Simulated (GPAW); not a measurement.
Set up this calculation in GPAW 26.7.0, as an ASE script.

```
Task                : relaxation of cell and atoms
Functional          : PBEsol
Potentials or basis : PAW data sets generated in the run's folder for this functional
Cutoff              : 600 eV
Basis               : pw
k mesh              : 10 × 10 × 8
Occupations         : fermi-dirac, width 0.05 eV
Spin                : no spin polarisation
Target pressure     : 10 GPa
Maxiter             : 150
Optimizer           : BFGS
Fmax                : 0.02 eV/Å
Max steps           : 60
Target pressure     : 10 GPa
Convergence         : density=1e-05 forces=0.0001
```

The structure of MoP lies in MoP.xyz:

```xyz
2
Lattice="3.2230000000 0.0000000000 0.0000000000 -1.6115000000 2.7911998764 0.0000000000 0.0000000000 0.0000000000 3.1910000000" Properties=species:S:1:pos:R:3 pbc="T T T"
Mo     0.0000000000      0.0000000000      0.0000000000
P     -0.0000000002      1.8607999177      1.5955000000
```

The input as run:

run.py

```python
from ase.filters import FrechetCellFilter
from ase.io import read, write
from ase.optimize import BFGS
from ase.units import GPa
from gpaw import GPAW, PW, setup_paths

setup_paths.insert(0, '.')

atoms = read('MoP.xyz')

calc = GPAW(mode=PW(600),
            xc='PBEsol',
            kpts={'size': (10, 10, 8), 'gamma': True},
            occupations={'name': 'fermi-dirac', 'width': 0.05},
            nbands=20,
            convergence={'density': 1e-05, 'forces': 0.0001},
            maxiter=150,
            txt='gpaw.txt')
atoms.calc = calc
opt = BFGS(FrechetCellFilter(atoms, scalar_pressure=10 * GPa), trajectory='relax.traj', logfile='-')
done = opt.run(fmax=0.02, steps=60)
calc.write('gs.gpw')
write('result.traj', atoms)
print('Converged:', done)
print('Cell:', atoms.cell.cellpar().round(4))
print('Volume:', round(atoms.get_volume(), 4))
print(atoms.get_scaled_positions().round(5))
```

Potentials or basis: PAW data sets generated in the run's folder for this functional, pw.

Command:

```sh
$ gpaw-setup -f PBEsol Mo P
$ OMP_NUM_THREADS=1 python run.py
```

It gave:

| Item | Value |
| --- | --- |
| Relaxed volume | 13.60 Å³/atom |
| Relaxed cell | a = 3.158 Å, b = 3.158 Å, c = 3.149 Å, α = 90.00°, β = 90.00°, γ = 120.00° |
| Space group after relaxing (to 0.05 Å) | P-6m2 (No. 187) |
| Energy change on relaxing (the enthalpy is what falls) | +14.0 meV/atom |
| Ionic steps | 6 |
| Pressure after relaxing | 9.9 GPa |
| Band gap on the k mesh | none (metal or under the smearing width) |

Caveat: the real-space grid changes only in steps as the cell moves.

Run time: 2.2 min on 1 thread of Arm Neoverse V1, with other jobs on the host, peak memory 0.25 GiB.
